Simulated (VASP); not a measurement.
Wanted: the native input for a VASP 6.6.1 run.

```yaml
Task: relaxation of the atoms
Functional: PBE
Potentials_or_basis: VASP PAW PBE potentials, release 54 (Ba_sv)
Cutoff: 600 eV
k_mesh: 8 × 8 × 1
Occupations: fermi-dirac, width 0.05 eV
Spin: no spin polarisation
Dipole_correction: yes
Atoms_held_fixed_from_0: "[0]"
Further_INCAR_settings: ALGO = Normal; EDIFF = 1e-06; IBRION = 2; EDIFFG = -0.005; NSW = 60
```

The structure of Ba lies in POSCAR:

```
Ba
1.0
    3.9100000000      0.0000000000      0.0000000000
   -1.9550000000      3.6500000000      0.0000000000
    0.0000000000      0.0000000000     20.7000000000
Ba
2
Selective dynamics
Direct
    0.0000000000      0.0000000000      0.3623188406  F F F
    0.0000000000      0.0000000000      0.6376811594  T T T
```

The slab is cut from a database's or a generator's crystal, which needn't be the stable form of the element.

These files were run (other wordings do the same):

INCAR

```
SYSTEM = Ba
PREC = Accurate ; ENCUT = 600
EDIFF = 1E-6 ; ISMEAR = -1
SIGMA = 0.05 ; LREAL = .False.
LASPH = .True. ; NELM = 80
ALGO = Normal ; ISIF = 2
LWAVE = .False. ; LCHARG = .False.
LDIPOL = .True. ; IDIPOL = 3
DIPOL = 0.5 0.5 0.500 ; GGA = PE
IBRION = 2 ; NSW = 60
EDIFFG = -0.005
```

KPOINTS

```
regular mesh
0
Gamma
  8 8 1
  0 0 0
```

Potentials or basis: VASP PAW PBE potentials, release 54 (Ba_sv).

Launch:

```sh
$ cat potpaw_PBE.54/Ba_sv/POTCAR > POTCAR
$ mpirun -np 1 vasp_std > vasp.out
```

It gave:

| Quantity | Value |
| --- | --- |
| Energy gained by relaxing | 180.5 meV/atom |
| Ionic steps | 12 |
| Band gap on the k mesh | none (metal or under the smearing width) |

It took 17 min on 1 thread of Intel(R) Xeon(R) Platinum 8488C (Sapphire Rapids) (shared host), peak memory 0.52 GiB.
